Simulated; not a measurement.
Starting structure of a cell relaxation (symmetry kept):

```yaml
crystal:
  lattice:
    - [3.55971, 0.00000, 0.00000]
    - [0.00000, 3.55971, 0.00000]
    - [0.00000, 0.00000, 4.89604]
  atoms:
    - { symbol: Fe, position: [0.00000, 0.00000, 0.00000] }
    - { symbol: Fe, position: [0.50000, 0.50000, 0.00000] }
    - { symbol: S, position: [0.00000, 0.50000, 0.24911] }
    - { symbol: S, position: [0.50000, 0.00000, 0.75089] }
```

These are results of an electronic-structure code, DFT PBE+D3(BJ), scalar-relativistic, plane waves, PAW, not measurements.

Settings: cutoff 420 eV, Γ-centred mesh 12×12×10 on the computed 4-atom cell, Gaussian smearing of 0.10 eV; no spin polarisation.

Problem. What does it relax to?

Solution. The volume falls by 0.04 Å³/atom to 15.47 Å³/atom, and the energy falls by 0.2 meV/atom. Final structure:
```
Fe S
1.0
     3.56578    0.00000    0.00000
     0.00000    3.56578    0.00000
     0.00000    0.00000    4.86531
Fe S
2 2
Direct
  0.00000 0.00000 0.00000
  0.50000 0.50000 0.00000
  0.00000 0.50000 0.24913
  0.50000 0.00000 0.75087
```

Course of the relaxation (steps run on the plane waves of an earlier cell, and the basis is chosen afresh near the end, so energy and pressure can step there; trial steps that raised the energy were taken back; energies are free energies):

```json
{"step": "1", "E − E_final (meV/atom)": "0.2", "largest force component (eV/Å)": "0.062", "P (GPa)": "-0.12", "V (Å³/atom)": "15.51"}
{"step": "2", "E − E_final (meV/atom)": "0.0", "largest force component (eV/Å)": "0.027", "P (GPa)": "-0.09", "V (Å³/atom)": "15.51"}
{"step": "3", "E − E_final (meV/atom)": "0.0", "largest force component (eV/Å)": "0.002", "P (GPa)": "0.01", "V (Å³/atom)": "15.47"}
{"step": "4", "E − E_final (meV/atom)": "0.0", "largest force component (eV/Å)": "0.002", "P (GPa)": "0.01", "V (Å³/atom)": "15.47"}
```

A run of the PBE+D3(BJ) cell relaxation behind this (4 atoms in its input) needed 36 s of wall time on one thread of Intel Xeon Platinum 8559C (Emerald Rapids). The command was `dft run input.yaml --threads 1 --pin off --max-ram 2560MiB --backend cpu --events-out ev --progress --plain --runs-dir out`. The host was shared with other jobs. The program was a development build.
